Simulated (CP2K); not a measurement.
SbAs:

```
Sb As
1.0
     4.39571    0.00000    0.00000
     2.51574    3.60463    0.00000
     2.51574    1.31207    3.35736
Sb As
1 1
Direct
  0.77090 0.77090 0.77090
  0.22910 0.22910 0.22910
```

The cell is a database's computed one.

Base run:

- Program: CP2K 2026.2
- Functional: PBEsol
- Potentials or basis: POTENTIAL_UZH Sb GTH-PBE-q5, As GTH-PBE-q5; TZVP-MOLOPT-PBE-GTH basis
- Density cutoff: 6123 eV
- k mesh: 8 × 8 × 8
- Occupations: fermi-dirac, width 0.01 eV
- Spin: no spin polarisation

Its results: band gap on the k mesh none (metal or under the smearing width); pressure 0.6 GPa; largest force 0.362 eV/Å.

Task: The run is repeated on the same cell with these changes: functional from PBEsol to PBE. What comes out?

Result: Band gap on the k mesh none (metal or under the smearing width); pressure 1.9 GPa; largest force 0.257 eV/Å.

PBE binds less tightly than PBEsol, so the same cell stands under more pressure.

Caveats: spin-orbit coupling is left out, which moves the levels of the heavy elements; the basis of atomic orbitals isn't converged, which shifts pressures, moduli and gaps; the potentials were made for another functional, which shifts forces and pressure (some runs).

Wall times with 2 atoms in the input: PBEsol band structure, 23 s; PBE band structure, 23 s. They ran on 2 threads of Arm Neoverse N1. Launch command: `OMP_NUM_THREADS=2 cp2k.psmp -i sbas_bands.inp -o sbas_bands.out`. The times give a sense of scale, and aren't a controlled comparison. The hosts were shared, so the times are rough.
